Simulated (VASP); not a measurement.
**Ba2HN in VASP: convergence with k mesh**

Input of the first run (k mesh 2 × 2 × 2); the others differ in this setting and in those tied to it:

The input INCAR:

```
ALGO = Normal
EDIFF = 1E-7
ENCUT = 520
ISIF = 2
ISMEAR = 0
LASPH = True
LCHARG = False
LMIXTAU = True
LREAL = False
LWAVE = False
METAGGA = R2SCAN
NBANDS = 21
NELM = 100
PREC = Accurate
SIGMA = 0.02
```

File KPOINTS:

```
k-points
0
Gamma
  2 2 2
```

Contents of POSCAR:

```
Ba2HN
1.0
    2.0130000000      1.1622060919      6.8310000000
   -2.0130000000      1.1622060919      6.8310000000
    0.0000000000     -2.3244121838      6.8310000000
Ba N H
2 1 1
Direct
    0.7599600000      0.7599600000      0.7599600000
    0.2400400000      0.2400400000      0.2400400000
    0.5000000000      0.5000000000      0.5000000000
    0.0000000000      0.0000000000      0.0000000000
```

Potentials or basis: VASP PAW PBE potentials, release 64 (Ba_sv, N, H).

Command:

```bash
$ cat potpaw_PBE.64/Ba_sv/POTCAR potpaw_PBE.64/N/POTCAR potpaw_PBE.64/H/POTCAR > POTCAR
$ mpirun -np 1 vasp_std > vasp.out
```

Hardware: 1 thread of Intel(R) Xeon(R) Platinum 8259CL CPU @ 2.50GHz (Skylake/Cascade Lake), with other jobs on the host.

| k mesh | energy less the tightest run, at zero smearing (meV/atom) | pressure (GPa) | largest force (eV/Å) | gap on the mesh (eV) | SCF cycles | CPU time (s) | peak memory (GiB) |
| --- | --- | --- | --- | --- | --- | --- | --- |
| 2 × 2 × 2 | -103.38 | -1.06 | 0.071 | 1.441 | 21 | 250 | 0.44 |
| 3 × 3 × 3 | -1.23 | 0.81 | 0.152 | 1.845 | 20 | 320 | 0.43 |
| 4 × 4 × 4 | 1.48 | 0.90 | 0.043 | 1.277 | 20 | 620 | 0.44 |
| 5 × 5 × 5 | 0.00 | 0.86 | 0.034 | 1.527 | 20 | 880 | 0.45 |
| 6 × 6 × 6 | timed out after 960 s | - | - | - | - | - | - |
| 7 × 7 × 7 | timed out after 960 s | - | - | - | - | - | - |
| 9 × 9 × 9 | timed out after 960 s | - | - | - | - | - | - |
| 11 × 11 × 11 | timed out after 960 s | - | - | - | - | - | - |

Against the tightest run, the pressure stays within 0.1 GPa from 3 × 3 × 3 on. Not settled before the last step: the energy (to 1 meV/atom), the largest force (to 0.005 eV/Å), the gap on the mesh (to 0.01 eV). Meshes of other sizes hit other points, so gaps and Fermi surfaces needn't settle smoothly. The tightest run that finished is the yardstick and may itself not be fully converged.

Caveat, for the tightest run too: the PAW data sets were made with another functional, which shifts forces and pressure a little; spin-orbit coupling is left out, which moves the levels of the heavy elements; an odd mesh through Γ misses points on the zone boundary, where band edges often lie.
